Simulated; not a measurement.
## What a change of settings does to a run on LaRu2

The cell is COD entry 1523459, as deposited and not checked against the literature; nothing was relaxed.

First run: DFT, PBE, PAW with the program's default frozen-core files, scalar-relativistic.

Command: `dft run input.yaml --threads 2 --pin off --max-ram 6144MiB --backend cpu --events-out ev --progress --plain --runs-dir out` The run took 35 s on 2 threads of Intel(R) Xeon(R) Platinum 8259CL CPU @ 2.50GHz (Skylake/Cascade Lake), with other jobs on the host, peak memory 0.69 GiB.

```yaml
crystal:
  lattice:
    - [0.0, 3.855, 3.855]
    - [3.855, 0.0, 3.855]
    - [3.855, 3.855, 0.0]
  atoms:
    - { symbol: La, position: [0.5, 0.5, 0.5] }
    - { symbol: La, position: [0.75, 0.75, 0.75] }
    - { symbol: Ru, position: [0.125, 0.125, 0.125] }
    - { symbol: Ru, position: [0.625, 0.125, 0.125] }
    - { symbol: Ru, position: [0.125, 0.125, 0.625] }
    - { symbol: Ru, position: [0.125, 0.625, 0.125] }
kpoints:
  mp_grid: { grid: [7, 7, 7] }
  band_path:
    path:
      - [0.0, 0.0, 0.0]
      - [0.5, 0.0, 0.5]
      - [0.625, 0.25, 0.625]
      - [0.375, 0.375, 0.75]
      - [0.0, 0.0, 0.0]
      - [0.5, 0.5, 0.5]
      - [0.5, 0.25, 0.75]
      - [0.5, 0.0, 0.5]
    npoints: 14
scf:
  occupations: { method: fermi_dirac, width: 0.08 }
hamiltonian:
  xc: pbe
  pseudopotentials: { kind: paw }
output:
  forces: true
  stress: true
  eigenvalues: true
  efg: { contact_densities: true }
  populations: true
  bader: true
  dos: { projected: true, de: 0.2, e_range: [-14, 8] }
  write_density: true
  write_potential: true
  elf: true
  volumetric_format: npy
```

Result: converged; pressure 0.25 GPa; no gap on the k mesh; 6 SCF iterations.

Spin–orbit coupling is left out, though it moves levels of the heavy atoms by tenths of an eV or more.

A second run of a changed input logged this at its end:

```
Initial density: superposition of atomic densities (neutral atoms: chi_scale 0, normalization atom), corrected by the library's trained network
Initial wavefunctions: pseudopotential atomic-orbital guess
Functional: x = pbe(κ = 0.804, μ = 0.2195149727645171), c = pbe(β = 0.06672455060314922)
SCF iter   1: F=—  HF=-36015.546397 eV  |F-HF|=—  |Δ(HF+E_count)|=         —  Δρ=5.53e-3  dr2=3.03e-2  ethr=1.77e-3  ⟨swp⟩=8.2  Hψ=10378  notcnv=0
preconditioner: auto → Kerker (q_TF=auto, 2.601 Å⁻¹)  [metal: Δε(μ)=0.005 eV  Ē_g=6.922 eV  σ=0.080 eV  W_gap=0.02  n_scr=26 (ndim 8)  ℏωp=24.5 eV  f_vac=0.000  D(μ)=8.13/eV (n_scr^D=88)]
SCF iter   2: F=—  HF=-36015.542342 eV  |F-HF|=—  |Δ(HF+E_count)|=   4.05e-3  Δρ=2.30e-3  dr2=4.03e-3  ethr=3.52e-5  ⟨swp⟩=6.0  Hψ=6452  notcnv=0
SCF iter   3: F=—  HF=-36015.542080 eV  |F-HF|=—  |Δ(HF+E_count)|=   2.63e-4  Δρ=5.27e-4  dr2=1.54e-4  ethr=4.68e-6  ⟨swp⟩=5.7  Hψ=6270  notcnv=0
Error: did not converge after 3 iterations: dr2 = 1.54e-4 (threshold 1.00e-7), under the density mixer `msr1`, which `scf.mixing.algorithm: auto` chose by the deck's other keys (type `scf.mixing.algorithm: msr1` to keep it); raise `scf.max_iter`, which need not help a stalled SCF, or adjust the mixing (`scf.mixing`) or, under a smearing, its width (`scf.occupations.width`, in either direction: another width is another result); this SCF holds its density and magnetisation to the symmetry operations that it keeps, and cannot end on a state that breaks one of them: if the state sought breaks one, re-run with `crystal.symmetry.detect: false`, without `crystal.symmetry.time_reversal: true`, on a non-collinear deck whose state breaks time reversal, with `crystal.symmetry.time_reversal: false` beside it (there exact exchange or a DFT+U term alone can polarise the run; a magnetic state wants starting moments), where the deck allows it (that run may end on another state, and need not converge either); this run sums exchange and correlation on more points than the dense box has (`basis.xc_grid`), where a deck that converges on the dense box may not converge: try another level (where the key is left out runs that use forces, runs that use the stress, dielectric runs by a finite field, finite-displacement phonons, runs of phonons.displacement_patterns under a GGA or a meta-GGA, phonons by method: dfpt, dielectric runs by the response, runs on support functions, runs on PAW files under a meta-GGA or a hybrid on one, runs at kind: all_electron or under a hybrid on a GGA, runs under a text's formulas of a gradient, and runs on PAW files that evaluate rPW86 or Becke's exchange or LYP's correlation can take a finer level, which can go by the root key accuracy; a number is taken as typed), or, where it is served, `1`, the dense box, on which forces and the stress change with where the atoms sit on the grid; a lower level also moves a field's Born charges, by the response (dielectric, § Limitations, in the input reference) or by a finite field; under a meta-GGA, try another mixer (`scf.mixing.algorithm: anderson` or `broyden`); mind that the stability of the state on which such a run converges can go unchecked at the default of `scf.lower_state_search`; see `basis.xc_grid`, Limitations — the other mixer that `auto` picks from is left to try (`scf.mixing.algorithm: broyden`); it can need more iterations, either can converge an SCF that the other leaves open, and the two can end on different states; the input reference at `scf.mixing.algorithm` says more, and from which start to try it
```

Task: What was wrong with the input?

Result: Too few SCF iterations, by this change (others could give a like log):
```diff
@@ -26,4 +26,5 @@
 scf:
   occupations: { method: fermi_dirac, width: 0.08 }
+  max_iter: 3
 hamiltonian:
   xc: pbe
@@ -35,9 +36,3 @@
   efg: { contact_densities: true }
   populations: true
-  bader: true
-  dos: { projected: true, de: 0.2, e_range: [-14, 8] }
-  write_density: true
-  write_potential: true
-  elf: true
-  volumetric_format: npy
```
